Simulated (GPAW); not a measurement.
# SrO (Fm-3m) in GPAW: settings compared, part 2 of 2

GPAW 26.7.0. Earlier steps stand in the parts before.

## (4) Relaxation of cell and atoms, PBEsol+D3

The input, run.py:

```python
from ase import Atoms
from ase.calculators.mixing import SumCalculator
from ase.filters import FrechetCellFilter
from ase.io import write
from ase.optimize import BFGS
from dftd3.ase import DFTD3
from gpaw import GPAW, PW, setup_paths

setup_paths.insert(0, '.')

atoms = Atoms(['Sr', 'O'],
              cell=[[0.0, 2.5663, 2.5663],
                    [2.5663, 0.0, 2.5663],
                    [2.5663, 2.5663, 0.0]],
              scaled_positions=[[0.5, 0.5, 0.5],
                                [0.0, 0.0, 0.0]],
              pbc=True)

calc = GPAW(mode=PW(800),
            xc='PBEsol',
            kpts={'size': (9, 9, 9), 'gamma': True},
            occupations={'name': 'fermi-dirac', 'width': 0.05},
            nbands=16,
            convergence={'density': 1e-05, 'forces': 0.0001},
            maxiter=150,
            txt='gpaw.txt')
atoms.calc = SumCalculator([calc, DFTD3(method='pbesol', damping='d3zero')])
opt = BFGS(FrechetCellFilter(atoms), trajectory='relax.traj', logfile='-')
done = opt.run(fmax=0.02, steps=60)
calc.write('gs.gpw')
write('result.traj', atoms)
print('Converged:', done)
print('Cell:', atoms.cell.cellpar().round(4))
print('Volume:', round(atoms.get_volume(), 4))
print(atoms.get_scaled_positions().round(5))
```

Potentials or basis: PAW data sets generated in the run's folder for this functional, pw.

The run is started by

```bash
> gpaw-setup -f PBEsol O Sr
> OMP_NUM_THREADS=1 python run.py
```

gpaw.txt:

```text
__  _  _
 | _ |_)|_||  |
 |__||  | ||/\| - 26.7.0

Input parameters:
  mode=PW(ecut=800.0),
  convergence={'density': 1e-05, 'forces': 0.0001},
  kpts=MonkhorstPack(size=(9, 9, 9), gamma=True),
  maxiter=150,
  nbands=16,
  occupations=Occupations(name='fermi-dirac', width=0.05),
  xc=XC(name='PBEsol')

Diagonalizing LCAO Hamiltonian
Converting LCAO to pw mode

               Sr

       O

Atoms  # Å, Bohr magnetons
|   | symbol |        x |        y |        z |    initial magnetic moments |
|---|--------|----------|----------|----------|-----------------------------|
| 0 |     Sr | 2.566300 | 2.566300 | 2.566300 | ( 0.0000,  0.0000,  0.0000) |
| 1 |      O | 0.000000 | 0.000000 | 0.000000 | ( 0.0000,  0.0000,  0.0000) |

Unit cell  # Å
| periodic |        x |        y |        z |  lengths |    angles |
|----------|----------|----------|----------|----------|-----------|
|      yes | 0.000000 | 2.566300 | 2.566300 | 3.629296 | 60.000000 |
|      yes | 2.566300 | 0.000000 | 2.566300 | 3.629296 | 60.000000 |
|      yes | 2.566300 | 2.566300 | 0.000000 | 3.629296 | 60.000000 |

Number of symmetries: 48
Symmetry operations  # r_c * U_cc + t_c -> r_c
|    | kind |            matrix            |
|----|------|------------------------------|
|  0 |  σ   |  1, 0, 0,  1, 0,-1,  1,-1, 0 |
|  1 |  C2  |  1, 0, 0,  1,-1, 0,  1, 0,-1 |
|  2 |  E   |  1, 0, 0,  0, 1, 0,  0, 0, 1 |
|  3 |  σ   |  1, 0, 0,  0, 0, 1,  0, 1, 0 |
|  4 |  C4  |  1, 0,-1,  1, 0, 0,  1,-1, 0 |
|  5 |  S6  |  1, 0,-1,  1,-1, 0,  1, 0, 0 |
|  6 |  σ   |  1, 0,-1,  0, 1,-1,  0, 0,-1 |
|  7 |  C3  |  1, 0,-1,  0, 0,-1,  0, 1,-1 |
|  8 |  S6  |  1,-1, 0,  1, 0, 0,  1, 0,-1 |
|  9 |  C4  |  1,-1, 0,  1, 0,-1,  1, 0, 0 |
| 10 |  C3  |  1,-1, 0,  0,-1, 1,  0,-1, 0 |
| 11 |  σ   |  1,-1, 0,  0,-1, 0,  0,-1, 1 |
| 12 |  σ   |  0, 1, 0,  1, 0, 0,  0, 0, 1 |
| 13 |  C4  |  0, 1, 0,  0, 1,-1, -1, 1, 0 |
[... 167 lines left out ...]
SCF iterations
|iter     | |      energy | eigst |  dens |force |
|---------|-|-------------|-------|-------|------|
|iter:   1| |  -14.342337 | +0.49 |       |      |
|iter:   2| |  -13.884089 | -1.91 | -0.93 |      |
|iter:   3| |  -12.889964 | -1.29 | -0.99 |      |
|iter:   4| |  -12.880183 | -2.83 | -1.45 |      |
|iter:   5| |  -12.883697 | -3.32 | -1.66 |      |
|iter:   6| |  -12.883540c| -4.90 | -2.68 |      |
|iter:   7| |  -12.883574c| -5.68 | -3.09 |      |
|iter:   8| |  -12.883576c| -7.08 | -3.66 |      |
|iter:   9| |  -12.883576c| -7.79c| -4.72 |      |
|iter:  10| |  -12.883576c| -8.23c| -5.20c|      |
|iter:  11| |  -12.883576c| -9.22c| -6.08c|-23.35c|

Converged in 11 steps
Energy contributions relative to reference atoms: (reference = -88478.552581)

Energy contributions:
  Kinetic:          14.597912
  Coulomb:         -12.100058
  Zero:             -0.145702
  External:          0.000000
  Xc:              -15.235728
  Entropy:          -0.000000
  Spinorbit:         0.000000
  ----------------------------
  Free energy:     -12.883576
  Extrapolated:    -12.883576
[... 31 lines left out ...]
Stress tensor  # eV/Ang^3
|         x |         y |         z |
|-----------|-----------|-----------|
| -0.000110 |  0.000000 | -0.000000 |
|  0.000000 | -0.000110 | -0.000000 |
| -0.000000 | -0.000000 | -0.000110 |

Forces  # eV/Ang
|        x |        y |        z |
|----------|----------|----------|
| -0.00000 |  0.00000 | -0.00000 |  # Sr   0
| -0.00000 | -0.00000 | -0.00000 |  # O    1

Interpolating wave functions to new cell

               Sr

       O

Atoms  # Å, Bohr magnetons
|   | symbol |        x |        y |        z |    initial magnetic moments |
|---|--------|----------|----------|----------|-----------------------------|
| 0 |     Sr | 2.562989 | 2.562989 | 2.562989 | ( 0.0000,  0.0000,  0.0000) |
| 1 |      O | 0.000000 | 0.000000 | 0.000000 | ( 0.0000,  0.0000,  0.0000) |

Unit cell  # Å
| periodic |        x |        y |        z |  lengths |    angles |
|----------|----------|----------|----------|----------|-----------|
|      yes | 0.000000 | 2.562989 | 2.562989 | 3.624613 | 60.000000 |
|      yes | 2.562989 | 0.000000 | 2.562989 | 3.624613 | 60.000000 |
|      yes | 2.562989 | 2.562989 | 0.000000 | 3.624613 | 60.000000 |

Number of symmetries: 48
Symmetry operations  # r_c * U_cc + t_c -> r_c
|    | kind |            matrix            |
|----|------|------------------------------|
|  0 |  σ   |  1, 0, 0,  1, 0,-1,  1,-1, 0 |
|  1 |  C2  |  1, 0, 0,  1,-1, 0,  1, 0,-1 |
|  2 |  E   |  1, 0, 0,  0, 1, 0,  0, 0, 1 |
|  3 |  σ   |  1, 0, 0,  0, 0, 1,  0, 1, 0 |
|  4 |  C4  |  1, 0,-1,  1, 0, 0,  1,-1, 0 |
|  5 |  S6  |  1, 0,-1,  1,-1, 0,  1, 0, 0 |
|  6 |  σ   |  1, 0,-1,  0, 1,-1,  0, 0,-1 |
|  7 |  C3  |  1, 0,-1,  0, 0,-1,  0, 1,-1 |
|  8 |  S6  |  1,-1, 0,  1, 0, 0,  1, 0,-1 |
|  9 |  C4  |  1,-1, 0,  1, 0,-1,  1, 0, 0 |
| 10 |  C3  |  1,-1, 0,  0,-1, 1,  0,-1, 0 |
| 11 |  σ   |  1,-1, 0,  0,-1, 0,  0,-1, 1 |
| 12 |  σ   |  0, 1, 0,  1, 0, 0,  0, 0, 1 |
| 13 |  C4  |  0, 1, 0,  0, 1,-1, -1, 1, 0 |
[... 224 lines left out ...]
Stress tensor  # eV/Ang^3
|         x |         y |         z |
|-----------|-----------|-----------|
| -0.002391 |  0.000000 |  0.000000 |
|  0.000000 | -0.002391 | -0.000000 |
|  0.000000 | -0.000000 | -0.002391 |

Forces  # eV/Ang
|        x |       y |        z |
|----------|---------|----------|
|  0.00000 | 0.00000 | -0.00000 |  # Sr   0
| -0.00000 | 0.00000 | -0.00000 |  # O    1

Interpolating wave functions to new cell

               Sr

       O

Atoms  # Å, Bohr magnetons
|   | symbol |        x |        y |         z |    initial magnetic moments |
|---|--------|----------|----------|-----------|-----------------------------|
| 0 |     Sr | 2.550300 | 2.550300 |  2.550300 | ( 0.0000,  0.0000,  0.0000) |
| 1 |      O | 0.000000 | 0.000000 | -0.000000 | ( 0.0000,  0.0000,  0.0000) |

Unit cell  # Å
| periodic |        x |        y |         z |  lengths |    angles |
|----------|----------|----------|-----------|----------|-----------|
|      yes | 0.000000 | 2.550300 |  2.550300 | 3.606670 | 60.000000 |
|      yes | 2.550300 | 0.000000 |  2.550300 | 3.606670 | 60.000000 |
|      yes | 2.550300 | 2.550300 | -0.000000 | 3.606670 | 60.000000 |

Number of symmetries: 48
Symmetry operations  # r_c * U_cc + t_c -> r_c
|    | kind |            matrix            |
|----|------|------------------------------|
|  0 |  σ   |  1, 0, 0,  1, 0,-1,  1,-1, 0 |
|  1 |  C2  |  1, 0, 0,  1,-1, 0,  1, 0,-1 |
|  2 |  E   |  1, 0, 0,  0, 1, 0,  0, 0, 1 |
|  3 |  σ   |  1, 0, 0,  0, 0, 1,  0, 1, 0 |
|  4 |  C4  |  1, 0,-1,  1, 0, 0,  1,-1, 0 |
|  5 |  S6  |  1, 0,-1,  1,-1, 0,  1, 0, 0 |
|  6 |  σ   |  1, 0,-1,  0, 1,-1,  0, 0,-1 |
|  7 |  C3  |  1, 0,-1,  0, 0,-1,  0, 1,-1 |
|  8 |  S6  |  1,-1, 0,  1, 0, 0,  1, 0,-1 |
|  9 |  C4  |  1,-1, 0,  1, 0,-1,  1, 0, 0 |
| 10 |  C3  |  1,-1, 0,  0,-1, 1,  0,-1, 0 |
| 11 |  σ   |  1,-1, 0,  0,-1, 0,  0,-1, 1 |
| 12 |  σ   |  0, 1, 0,  1, 0, 0,  0, 0, 1 |
| 13 |  C4  |  0, 1, 0,  0, 1,-1, -1, 1, 0 |
[... 167 lines left out ...]
SCF iterations
|iter     | |      energy | eigst |  dens |force |
|---------|-|-------------|-------|-------|------|
|iter:   1| |  -12.898547 | -1.84 |       |      |
|iter:   2| |  -12.893558 | -4.19 | -1.83 |      |
|iter:   3| |  -12.879757 | -3.15 | -1.90 |      |
|iter:   4| |  -12.879457 | -4.54 | -2.58 |      |
|iter:   5| |  -12.879531c| -5.27 | -3.02 |      |
|iter:   6| |  -12.879628c| -6.19 | -3.38 |      |
|iter:   7| |  -12.879628c| -8.15c| -4.75 |      |
|iter:   8| |  -12.879628c| -8.66c| -5.16c|      |
|iter:   9| |  -12.879628c| -9.85c| -6.38c|-24.58c|

Converged in 9 steps
Energy contributions relative to reference atoms: (reference = -88478.552581)

Energy contributions:
  Kinetic:          16.080986
  Coulomb:         -13.253415
  Zero:             -0.160849
  External:          0.000000
  Xc:              -15.546349
  Entropy:          -0.000000
  Spinorbit:         0.000000
  ----------------------------
  Free energy:     -12.879628
  Extrapolated:    -12.879628
[... 31 lines left out ...]
Stress tensor  # eV/Ang^3
|         x |         y |         z |
|-----------|-----------|-----------|
| -0.011544 |  0.000000 |  0.000000 |
|  0.000000 | -0.011544 | -0.000000 |
|  0.000000 | -0.000000 | -0.011544 |

Forces  # eV/Ang
|       x |        y |        z |
|---------|----------|----------|
| 0.00000 | -0.00000 | -0.00000 |  # Sr   0
| 0.00000 | -0.00000 | -0.00000 |  # O    1

# Writing to gs.gpw (mode='')
```

What came out:

* Free energy: -13.1673 eV
* Relaxed volume: 16.59 Å³/atom
* Relaxed cell: a = 3.607 Å, b = 3.607 Å, c = 3.607 Å, α = 60.00°, β = 60.00°, γ = 60.00°
* Space group after relaxing (to 0.05 Å): Fm-3m (No. 225)
* Energy gained by relaxing: 1.5 meV/atom
* Ionic steps: 3
* Pressure after relaxing: 0.0 GPa
* Band gap on the k mesh: 3.30 eV, indirect (least direct gap 3.36 eV)
* Dispersion energy per atom: -0.144 eV

The path:
```tsv
step	energy change (eV)	largest force (eV/Å)	pressure (GPa)	volume (Å³)
1	0.0000	0.0000	-1.71	33.80
2	-0.0012	0.0000	-1.36	33.67
3	-0.0030	0.0000	0.04	33.17
```

Final structure:
```xyz
2
Lattice="0.0000 2.5503 2.5503 2.5503 0.0000 2.5503 2.5503 2.5503 0.0000" Properties=species:S:1:pos:R:3 pbc="T T T"
Sr    2.5503    2.5503    2.5503
O     0.0000    0.0000    0.0000
```

Caveat: the real-space grid changes only in steps as the cell moves; an odd mesh through Γ misses points on the zone boundary, where band edges often lie.

## (5) Relaxation of cell and atoms, PBEsol+D3(BJ)

run.py, as its differences from that of step 4:

```diff
@@ -26,3 +26,3 @@
             txt='gpaw.txt')
-atoms.calc = SumCalculator([calc, DFTD3(method='pbesol', damping='d3zero')])
+atoms.calc = SumCalculator([calc, DFTD3(method='pbesol', damping='d3bj')])
 opt = BFGS(FrechetCellFilter(atoms), trajectory='relax.traj', logfile='-')
```

Potentials or basis: PAW data sets generated in the run's folder for this functional, pw.

The run is started by

```bash
> gpaw-setup -f PBEsol O Sr
> OMP_NUM_THREADS=1 python run.py
```

gpaw.txt:

```text
__  _  _
 | _ |_)|_||  |
 |__||  | ||/\| - 26.7.0

Input parameters:
  mode=PW(ecut=800.0),
  convergence={'density': 1e-05, 'forces': 0.0001},
  kpts=MonkhorstPack(size=(9, 9, 9), gamma=True),
  maxiter=150,
  nbands=16,
  occupations=Occupations(name='fermi-dirac', width=0.05),
  xc=XC(name='PBEsol')

Diagonalizing LCAO Hamiltonian
Converting LCAO to pw mode

               Sr

       O

Atoms  # Å, Bohr magnetons
|   | symbol |        x |        y |        z |    initial magnetic moments |
|---|--------|----------|----------|----------|-----------------------------|
| 0 |     Sr | 2.566300 | 2.566300 | 2.566300 | ( 0.0000,  0.0000,  0.0000) |
| 1 |      O | 0.000000 | 0.000000 | 0.000000 | ( 0.0000,  0.0000,  0.0000) |

Unit cell  # Å
| periodic |        x |        y |        z |  lengths |    angles |
|----------|----------|----------|----------|----------|-----------|
|      yes | 0.000000 | 2.566300 | 2.566300 | 3.629296 | 60.000000 |
|      yes | 2.566300 | 0.000000 | 2.566300 | 3.629296 | 60.000000 |
|      yes | 2.566300 | 2.566300 | 0.000000 | 3.629296 | 60.000000 |

Number of symmetries: 48
Symmetry operations  # r_c * U_cc + t_c -> r_c
|    | kind |            matrix            |
|----|------|------------------------------|
|  0 |  σ   |  1, 0, 0,  1, 0,-1,  1,-1, 0 |
|  1 |  C2  |  1, 0, 0,  1,-1, 0,  1, 0,-1 |
|  2 |  E   |  1, 0, 0,  0, 1, 0,  0, 0, 1 |
|  3 |  σ   |  1, 0, 0,  0, 0, 1,  0, 1, 0 |
|  4 |  C4  |  1, 0,-1,  1, 0, 0,  1,-1, 0 |
|  5 |  S6  |  1, 0,-1,  1,-1, 0,  1, 0, 0 |
|  6 |  σ   |  1, 0,-1,  0, 1,-1,  0, 0,-1 |
|  7 |  C3  |  1, 0,-1,  0, 0,-1,  0, 1,-1 |
|  8 |  S6  |  1,-1, 0,  1, 0, 0,  1, 0,-1 |
[... 172 lines left out ...]
SCF iterations
|iter     | |      energy | eigst |  dens |force |
|---------|-|-------------|-------|-------|------|
|iter:   1| |  -14.342337 | +0.49 |       |      |
|iter:   2| |  -13.884089 | -1.91 | -0.93 |      |
|iter:   3| |  -12.889964 | -1.29 | -0.99 |      |
|iter:   4| |  -12.880183 | -2.83 | -1.45 |      |
|iter:   5| |  -12.883697 | -3.32 | -1.66 |      |
|iter:   6| |  -12.883540c| -4.90 | -2.68 |      |
|iter:   7| |  -12.883574c| -5.68 | -3.09 |      |
|iter:   8| |  -12.883576c| -7.08 | -3.66 |      |
|iter:   9| |  -12.883576c| -7.79c| -4.72 |      |
|iter:  10| |  -12.883576c| -8.23c| -5.20c|      |
|iter:  11| |  -12.883576c| -9.22c| -6.08c|-23.35c|

[... 281 lines left out ...]
  External:          0.000000
  Xc:              -15.330217
  Entropy:          -0.000000
  Spinorbit:         0.000000
  ----------------------------
  Free energy:     -12.883124
  Extrapolated:    -12.883124
[... 31 lines left out ...]
Stress tensor  # eV/Ang^3
|         x |         y |         z |
|-----------|-----------|-----------|
| -0.003517 | -0.000000 | -0.000000 |
| -0.000000 | -0.003517 | -0.000000 |
| -0.000000 | -0.000000 | -0.003517 |

Forces  # eV/Ang
|        x |       y |       z |
|----------|---------|---------|
|  0.00000 | 0.00000 | 0.00000 |  # Sr   0
| -0.00000 | 0.00000 | 0.00000 |  # O    1

Interpolating wave functions to new cell

               Sr

       O

Atoms  # Å, Bohr magnetons
|   | symbol |         x |         y |         z |    initial magnetic moments |
|---|--------|-----------|-----------|-----------|-----------------------------|
| 0 |     Sr |  2.542665 |  2.542665 |  2.542665 | ( 0.0000,  0.0000,  0.0000) |
| 1 |      O | -0.000000 | -0.000000 | -0.000000 | ( 0.0000,  0.0000,  0.0000) |

Unit cell  # Å
| periodic |         x |        y |        z |  lengths |    angles |
|----------|-----------|----------|----------|----------|-----------|
|      yes | -0.000000 | 2.542665 | 2.542665 | 3.595871 | 60.000000 |
|      yes |  2.542665 | 0.000000 | 2.542665 | 3.595871 | 60.000000 |
|      yes |  2.542665 | 2.542665 | 0.000000 | 3.595871 | 60.000000 |

Number of symmetries: 48
Symmetry operations  # r_c * U_cc + t_c -> r_c
|    | kind |            matrix            |
|----|------|------------------------------|
|  0 |  σ   |  1, 0, 0,  1, 0,-1,  1,-1, 0 |
|  1 |  C2  |  1, 0, 0,  1,-1, 0,  1, 0,-1 |
|  2 |  E   |  1, 0, 0,  0, 1, 0,  0, 0, 1 |
|  3 |  σ   |  1, 0, 0,  0, 0, 1,  0, 1, 0 |
|  4 |  C4  |  1, 0,-1,  1, 0, 0,  1,-1, 0 |
|  5 |  S6  |  1, 0,-1,  1,-1, 0,  1, 0, 0 |
|  6 |  σ   |  1, 0,-1,  0, 1,-1,  0, 0,-1 |
|  7 |  C3  |  1, 0,-1,  0, 0,-1,  0, 1,-1 |
|  8 |  S6  |  1,-1, 0,  1, 0, 0,  1, 0,-1 |
[... 172 lines left out ...]
SCF iterations
|iter     | |      energy | eigst |  dens |force |
|---------|-|-------------|-------|-------|------|
|iter:   1| |  -12.916527 | -1.51 |       |      |
|iter:   2| |  -12.905696 | -3.86 | -1.67 |      |
|iter:   3| |  -12.875516 | -2.81 | -1.73 |      |
|iter:   4| |  -12.874845 | -4.21 | -2.41 |      |
|iter:   5| |  -12.875002c| -4.95 | -2.86 |      |
|iter:   6| |  -12.875209c| -5.86 | -3.22 |      |
|iter:   7| |  -12.875209c| -7.95c| -4.57 |      |
|iter:   8| |  -12.875209c| -8.43c| -4.98 |      |
|iter:   9| |  -12.875209c| -9.61c| -6.16c|      |
|iter:  10| |  -12.875209c|-10.39c| -6.89c|-24.15c|

Converged in 10 steps
Energy contributions relative to reference atoms: (reference = -88478.552581)

Energy contributions:
  Kinetic:          16.815421
  Coulomb:         -13.824144
  Zero:             -0.168347
  External:          0.000000
  Xc:              -15.698140
  Entropy:          -0.000000
  Spinorbit:         0.000000
  ----------------------------
  Free energy:     -12.875209
  Extrapolated:    -12.875209
[... 31 lines left out ...]
Stress tensor  # eV/Ang^3
|         x |         y |         z |
|-----------|-----------|-----------|
| -0.017387 | -0.000000 | -0.000000 |
| -0.000000 | -0.017387 | -0.000000 |
| -0.000000 | -0.000000 | -0.017387 |

Forces  # eV/Ang
|       x |        y |        z |
|---------|----------|----------|
| 0.00000 |  0.00000 |  0.00000 |  # Sr   0
| 0.00000 | -0.00000 | -0.00000 |  # O    1

# Writing to gs.gpw (mode='')
```

stdout:

```text
Step          Energy          fmax
BFGS:    0      -13.407318        0.268727
BFGS:    1      -13.409991        0.212979
BFGS:    2      -13.414194        0.007997
Converged: True
Cell: [ 3.5959  3.5959  3.5959 60.     60.     60.    ]
Volume: 32.8774
[[0.5 0.5 0.5]
 [0.  0.  0. ]]
```

Results:

```
Free energy                            : -13.4142 eV
Relaxed volume                         : 16.44 Å³/atom
Relaxed cell                           : a = 3.596 Å, b = 3.596 Å, c = 3.596 Å, α = 60.00°, β = 60.00°, γ = 60.00°
Space group after relaxing (to 0.05 Å) : Fm-3m (No. 225)
Energy gained by relaxing              : 3.4 meV/atom
Ionic steps                            : 3
Pressure after relaxing                : 0.1 GPa
Band gap on the k mesh                 : 3.29 eV, indirect (least direct gap 3.35 eV)
Dispersion energy per atom             : -0.269 eV
```

Step by step:
```
step  energy change (eV)  largest force (eV/Å)  pressure (GPa)  volume (Å³)
   1              0.0000                0.0000           -2.55        33.80
   2             -0.0027                0.0000           -2.03        33.61
   3             -0.0069                0.0000            0.08        32.88
```

Final structure:
```yaml
crystal:
  lattice:
    - [0.00000, 2.54266, 2.54266]
    - [2.54266, 0.00000, 2.54266]
    - [2.54266, 2.54266, 0.00000]
  atoms:
    - { symbol: Sr, position: [0.50000, 0.50000, 0.50000] }
    - { symbol: O, position: [0.00000, 0.00000, 0.00000] }
```

Levels at points of the mesh, in eV from the valence-band top:
| k point | band 4 | band 5 | band 6 | band 7 | band 8 | band 9 | band 10 | band 11 | band 12 |
| --- | --- | --- | --- | --- | --- | --- | --- | --- | --- |
| (0.00, 0.00, 0.00) | -13.66 | -13.66 | 0.00 | 0.00 | 0.00 | 4.10 | 6.31 | 6.31 | 6.31 |

Caveat: the real-space grid changes only in steps as the cell moves; an odd mesh through Γ misses points on the zone boundary, where band edges often lie. A hybrid or GW would open this gap; PBEsol tends to underestimate it.

## (6) Overview

| task | level | potentials or basis | cell | k mesh | cutoff (eV) | maxiter | optimizer | fmax | max steps | convergence | other keys | gap on the mesh (eV) | pressure (GPa) | relaxed volume (Å³/atom) |
| --- | --- | --- | --- | --- | --- | --- | --- | --- | --- | --- | --- | --- | --- | --- |
| single point | PBE | GPAW PAW data sets (gpaw-data 1.2.1), pw | as given | 7 × 7 × 7 | 900 | 100 | - | - | - | - | several, not listed | 3.45 | 3.9 | - |
| relaxation of cell and atoms | PBEsol | PAW data sets generated in the run's folder for this functional, pw | relaxed | 9 × 9 × 9 | 800 | 150 | BFGS | 0.02 eV/Å | 60 | density=1e-05 forces=0.0001 | - | 3.31 | 0.0 | - |
| relaxation of cell and atoms | PBEsol+D3 | PAW data sets generated in the run's folder for this functional, pw | relaxed | 9 × 9 × 9 | 800 | 150 | BFGS | 0.02 eV/Å | 60 | density=1e-05 forces=0.0001 | - | 3.30 | 0.0 | 16.59 |
| relaxation of cell and atoms | PBEsol+D3(BJ) | PAW data sets generated in the run's folder for this functional, pw | relaxed | 9 × 9 × 9 | 800 | 150 | BFGS | 0.02 eV/Å | 60 | density=1e-05 forces=0.0001 | - | 3.29 | 0.1 | 16.44 |

Alike in all rows: no spin polarisation; smearing fermi-dirac 0.05 eV.

Caveats: an odd mesh through Γ misses points on the zone boundary, where band edges often lie; the real-space grid changes only in steps as the cell moves (some runs); the relaxation stopped at its first step, so nothing moved (some runs).

Absolute energies hang on the potentials; compare differences alone.
